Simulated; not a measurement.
HgS:

```xyz
2
Lattice="0.0000 2.7908 2.7908 2.7908 0.0000 2.7908 2.7908 2.7908 0.0000" Properties=species:S:1:pos:R:3 pbc="T T T"
Hg    0.0000    0.0000    0.0000
S     2.7908    2.7908    2.7908
```

Measurements of this composition are mostly on another form, of space group No. 152.

- Program: an electronic-structure code
- Task: relaxation of cell and atoms
- Functional: PBEsol
- Potentials or basis: built-in PAW
- Cutoff: 420 eV (not typed: the program's choice for these potentials)
- k mesh: 8 × 8 × 8
- Occupations: fermi-dirac, width 0.05 eV
- Spin: no spin polarisation

At the start: volume 21.74 Å³/atom.

How do energy, volume and symmetry change on relaxing?

It ends after 6 steps and the volume is 20.24 Å³/atom (-6.9 %); space group Fm-3m (No. 225, to 0.05 Å).

The path:
```tsv
step	energy change (eV)	largest force (eV/Å)	volume (Å³)
1	0.0000	0.0000	43.47
2	-0.0208	0.0000	38.45
3	-0.0491	0.0000	40.79
4	-0.0497	0.0000	40.51
5	-0.0497	0.0000	40.48
6	-0.0492	0.0000	40.48
```

Final structure:
```xyz
2
Lattice="0.0000 2.7253 2.7253 2.7253 0.0000 2.7253 2.7253 2.7253 0.0000" Properties=species:S:1:pos:R:3 pbc="T T T"
Hg    0.0000    0.0000    0.0000
S     2.7253    2.7253    2.7253
```

Caveat: the plane-wave basis is chosen anew once the cell has moved, so the energies of steps on either side of that aren't comparable; the PAW data sets come from PBE, with cores solved anew for the run's functional, which leaves a small shift of forces and pressure.

Run time: the PBEsol cell relaxation behind this (2 atoms in its input) took 3.5 s of wall time on 2 threads of AMD EPYC 7R43 (Zen 3), with a peak memory of 0.36 GiB. Launch command: `dft run input.yaml --threads 2 --pin off --max-ram 5632MiB --backend cpu --events-out ev --progress --plain --runs-dir out`. The host was shared, and the program was a development build.
